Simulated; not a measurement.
# HfSiO4 (I4_1/amd): Eu in place of Hf

The task here is to estimate one member of a computed series from the others.

All numbers below are computed with an electronic-structure code (DFT PBE+U (U_eff = 6 eV on Eu 4f), scalar-relativistic, plane waves, PAW).

3 further runs of the same task are left out: 3 set aside as unsound or not needed. Runs told in other sessions of the task aren't counted.

### The structure to begin with

The cell holds 36 atoms (EuHf5O24Si6): a = 6.645 Å, b = 6.645 Å, c = 10.173 Å, α = 109.06°, β = 109.06°, γ = 90.00°.

The coordinates of this cell stand in the input of its own run.

The host was relaxed before at PBE: a = 6.645 Å, b = 6.645 Å, c = 6.015 Å, α = 90.00°, β = 90.00°, γ = 90.00° (conventional cell), 11.066 Å³/atom.

Places, in fractions of the supercell: Eu in place of Hf at (0.000, 0.000, 0.000). The start keeps the symmetry of the ideal site.

Set-up of the first run:

File input.yaml:

```yaml
crystal:
  lattice:
    - [-3.3224525186, 3.3224525186, 3.0074739813]
    - [3.3224525186, -3.3224525186, 3.0074739813]
    - [3.3224525186, 3.3224525186, -3.0074739813]
  atoms:
    - { symbol: Hf, position: [0.0, 0.0, 0.0] }
    - { symbol: Hf, position: [0.75, 0.25, 0.5] }
    - { symbol: Si, position: [0.25, 0.75, 0.5] }
    - { symbol: Si, position: [0.5, 0.5, 0.0] }
    - { symbol: O, position: [0.1347298303, 0.3189388947, 0.8157909356] }
    - { symbol: O, position: [0.0689388947, 0.7531479591, 0.6842090644] }
    - { symbol: O, position: [0.0689388947, 0.3847298303, 0.3157909356] }
    - { symbol: O, position: [0.5031479591, 0.3189388947, 0.1842090644] }
    - { symbol: O, position: [0.6810611053, 0.4968520409, 0.8157909356] }
    - { symbol: O, position: [0.6152701697, 0.9310611053, 0.6842090644] }
    - { symbol: O, position: [0.2468520409, 0.9310611053, 0.3157909356] }
    - { symbol: O, position: [0.6810611053, 0.8652701697, 0.1842090644] }
basis:
  ecutwfc: 420
  xc_grid: 2
kpoints:
  mp_grid: { grid: [6, 6, 6] }
  band_path: { path: [VBM, CBM], npoints: 2 }
hamiltonian:
  xc: pbe
scf:
  occupations: { method: gaussian, width: 0.02 }
output:
  forces: true
  stress: true
  eigenvalues: true
```

The run is started by

```sh
$ dft run input.yaml --threads 8 --pin off --max-ram 16384MiB --backend cpu --events-out ev --progress --plain --runs-dir out
```

Among the steps run: Band edges of the host over the zone; Dielectric tensors of the host, without U; The perfect crystal in the supercell of 36 atoms; Charge 0: seeking the state of the open shells on a coarse mesh; Charge 0, atoms relaxed; More of the same log: Eu_Hf, charge +0, atoms relaxed at the host's cell; Charge -2, atoms relaxed; More of the same log: Eu_Hf, charge -2, atoms relaxed at the host's cell; Charge -1: seeking the state of the open shells on a coarse mesh; Charge -1, atoms relaxed; More of the same log: Eu_Hf, charge -1, atoms relaxed at the host's cell.

One of the session's tables, all rows but one given; the rest of the session is left out.

It belongs to the step «How the shell moved». 

```
      state  cell moment (μB)
ideal sites              0.00
   charge 0              5.00
  charge -2              7.00
  charge -1                 ?
```

Estimate the missing values for charge -1.

As computed: cell moment (μB): 6.00. In the column «cell moment (μB)» it lies between charge 0 (5.00) and charge -2 (7.00).

To keep in mind: Warnings in the runs' records: near symmetry operation missed by atoms, stability check not made, given moment on shells, filled band counts differ across k points.

Time and hardware: 9 of the runs behind this took 5.5 s to 4.7 min of wall time each (median 1.9 min), on 8 threads of Arm Neoverse N1. For example: PBE single point (36 atoms), 5.5 s; PBE cell relaxation (12 atoms), 19 s; PBE+U single point (2 runs, 36 atoms), 32 s to 1.9 min each; PBE phonon run, 2.6 min; PBE+U relaxation (3 runs, 36 atoms), 2.8 to 4.7 min each. Each time covers all that its run computed. The machines were shared with other jobs. The program was a development build.
